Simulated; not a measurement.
The system is TaSe2.

```
Ta Se
1.0
     3.50985    0.00000    0.00000
    -1.75492    3.03962    0.00000
     0.00000    0.00000    6.59960
Ta Se
1 2
Direct
  0.00000 0.00000 0.00000
  0.33333 0.66667 0.24661
  0.66667 0.33333 0.75339
```

The cell is a database's computed one.

```yaml
Program: an electronic-structure code
Task: relaxation of cell and atoms
Functional: BLYP
Dispersion: D4
Potentials_or_basis: built-in PAW
Cutoff: "420 eV (not typed: the program's choice for these potentials)"
k_mesh: 9 × 9 × 4
Occupations: fermi-dirac, width 0.05 eV
Spin: no spin polarisation
```

At the start: volume 23.47 Å³/atom.

Task: How do energy, volume and symmetry change on relaxing?

Result: It ends after 6 steps and the volume is 22.17 Å³/atom (-5.5 %); space group P-3m1 (No. 164, to 0.05 Å).

The path:
| step | energy change (eV) | largest force (eV/Å) | volume (Å³) |
| --- | --- | --- | --- |
| 1 | 0.0000 | 0.5646 | 70.41 |
| 2 | -0.0074 | 0.8425 | 66.29 |
| 3 | -0.0607 | 0.1233 | 67.51 |
| 4 | -0.0653 | 0.0047 | 66.51 |
| 5 | -0.0653 | 0.0006 | 66.52 |
| 6 | -0.0648 | 0.0009 | 66.52 |

Final structure:
```
CELL_PARAMETERS angstrom
3.52076 0.00000 0.00000
-1.76038 3.04907 0.00000
0.00000 0.00000 6.19689
ATOMIC_POSITIONS crystal
Ta 0.00000 0.00000 0.00000
Se 0.33333 0.66667 0.26631
Se 0.66667 0.33333 0.73369
```

Caveat: the plane-wave basis is chosen anew once the cell has moved, so the energies of steps on either side of that aren't comparable; the PAW data sets come from PBE, with cores solved anew for the run's functional, which leaves a small shift of forces and pressure.

The BLYP+D4 cell relaxation behind this (3 atoms in its input) took 3.6 s of wall time on 2 threads of AMD EPYC 9R45 (Zen 5), with a peak memory of 0.45 GiB. Command: `dft run input.yaml --threads 2 --pin off --max-ram 5632MiB --backend cpu --events-out ev --progress --plain --runs-dir out`. The host was shared, so the time is rough. The program was a development build.
